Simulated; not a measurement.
Ta₂O₅: the gap under strain

Ta₂O₅, Cmmm, a = 3.838 Å, b = 13.034 Å, c = 3.858 Å. The structure is a Materials Project entry; whether it is the stable form wasn't checked. The program: r2SCAN, PAW, 500 eV, Γ-centred 6×6×4 mesh on 7 atoms, Gaussian smearing 0.02 eV; no spin polarisation. Series: biaxial strain in the a-b plane, c and atoms relaxed; x is the strain in per cent. The axes a, b, c are those of the computed cell (3.838, 3.858, 6.794 Å), along [1 0 0], [0 0 1], [-1 -1 0] of the cell named above. The gap is sought over the whole zone.

```tsv
x (%)	gap y (eV)
-3.0	2.933
-1.5	2.818
0.0	2.685
1.5	?
3.0	2.397
```

Problem. Fit y = E0 + c1 x + c2 x² to the other rows, give the deformation potential for this strain, and predict the missing gap.

Solution. Least squares on the rows shown. y = 2.6867 − 0.089527 x − 0.0023838 x². The deformation potential is 100 c1 = -8.95 eV per unit strain. At x = 1.5 the fit asked for gives 2.547 eV. The run gave 2.542 eV, so the fit is 0.005 eV too high, a small miss on the scale of the series. Note that a band edge changes its point in the zone among the fitted rows.

Spin-orbit coupling is left out, which matters for the bands of heavy elements. Semilocal functionals give gaps under the measured ones; changes of the gap mostly carry over better.

Timing: 10 of the runs behind this (inputs of 7 atoms) took 18 s to 5.3 min of wall time each (median 53 s), on 2 threads of Arm Neoverse V1. For example: r2SCAN single point, 18 s; r2SCAN cell relaxation (4 runs), 71 s to 5.3 min each. The times give a sense of scale, and aren't a controlled comparison. The hosts were shared with other jobs. The program was a development build.
